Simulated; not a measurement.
## What DFT gives for Lu2Pd2Pb

```yaml
crystal:
  lattice:
    - [7.73580, 0.00000, 0.00000]
    - [0.00000, 7.73580, 0.00000]
    - [0.00000, 0.00000, 3.57971]
  atoms:
    - { symbol: Pd, position: [0.37170, 0.87170, 0.00000] }
    - { symbol: Pd, position: [0.12830, 0.37170, 0.00000] }
    - { symbol: Pd, position: [0.62830, 0.12830, 0.00000] }
    - { symbol: Pd, position: [0.87170, 0.62830, 0.00000] }
    - { symbol: Lu, position: [0.16840, 0.66840, 0.50000] }
    - { symbol: Lu, position: [0.33160, 0.16840, 0.50000] }
    - { symbol: Lu, position: [0.83160, 0.33160, 0.50000] }
    - { symbol: Lu, position: [0.66840, 0.83160, 0.50000] }
    - { symbol: Pb, position: [0.00000, 0.00000, 0.00000] }
    - { symbol: Pb, position: [0.50000, 0.50000, 0.00000] }
```

Level: PBE, no spin polarisation; 420 eV; 5×5×9 Γ-centred mesh; fermi-dirac occupations (width 0.1 eV); the program, fixed geometry.

Metal or insulator?

It is a metal, with about 5.6 states/eV a cell as the mean within 0.25 eV of the Fermi level, mostly Lu d (52 %) and Pb p (18 %).

What is the formation energy?

-0.79 eV an atom against the elements' usual phases (free molecules for gases, crystals otherwise, with no correction for O₂ or N₂), so it is bound against them; other compounds may still compete. Relaxing would lower it.

Where is the largest force?

The largest is on Pd1 (and as large on other atoms): 0.11 eV/Å, components (0.08, 0.08, 0.00). It makes 0° with the line to a nearest neighbour, Pd3 at 2.81 Å, pointing towards it.

Is the cell too large or too small?

The pressure is 2.1 GPa (compression positive), so with the atoms held at these fractions the cell would first expand.

Origin: a database entry at a rescaled volume.

Time and hardware: the run behind this (10 atoms in its input) needed 5.3 min of wall time on one thread (processor not recorded). The program was a development build.
